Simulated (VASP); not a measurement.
A run of VASP 6.6.1:

run.py

```python
from ase import Atoms
from ase.calculators.vasp import Vasp
from ase.dft.dos import DOS

atoms = Atoms(
    ['Ti', 'Ti', 'Ti', 'O', 'O', 'O'],
    cell=[[4.989087772, 0.0, 0.0], [-2.494543886, 4.3206767523, 0.0], [0.0, 0.0, 2.87331344]],
    scaled_positions=[[0.0, 0.0, 0.0], [0.3333333333, 0.6666666667, 0.5], [0.6666666667, 0.3333333333, 0.5], [0.0, 0.39444076, 0.0], [0.39444076, 0.0, 0.0], [0.60555924, 0.60555924, 0.0]],
    pbc=True,
)
calc = Vasp(
    directory='calc',
    xc='pbe',
    pp='PBE',
    setups='recommended',
    prec='Accurate',
    encut=520,
    ediff=1e-06,
    ismear=0,
    sigma=0.05,
    lreal=False,
    lasph=True,
    nelm=60,
    algo='Fast',
    isif=2,
    lwave=False,
    lcharg=False,
    lmaxmix=4,
    ivdw=13,
    lorbit=11,
    kpts=[6, 6, 9],
    gamma=True,
    nbands=36,
)
atoms.calc = calc

print('energy (eV):', atoms.get_potential_energy())
print('free energy (eV):', atoms.get_potential_energy(force_consistent=True))
print('forces (eV/A):')
print(atoms.get_forces())
print('stress (eV/A^3, Voigt):', atoms.get_stress())
print('Fermi level (eV):', calc.get_fermi_level())
dos = DOS(calc, width=0.05, window=(-10, 10), npts=201)
print('E - E_F (eV), DOS (1/eV)')
for e, g in zip(dos.get_energies(), dos.get_dos()):
    print(f'{e:8.3f} {g:10.4f}')
```

Potentials or basis: VASP PAW PBE potentials, release 64 (Ti_sv, O).

Launch:

```bash
$ python run.py
```

Hardware: 1 thread of Intel(R) Xeon(R) Platinum 8175M CPU @ 2.50GHz (Skylake/Cascade Lake), on a shared host.

Q: Estimate the wall time of this run.

A: Run time: 6.8 min on 1 thread of Intel(R) Xeon(R) Platinum 8175M CPU @ 2.50GHz (Skylake/Cascade Lake), on a shared host, peak memory 0.22 GiB. Counts: scf iterations 48, k points 35.
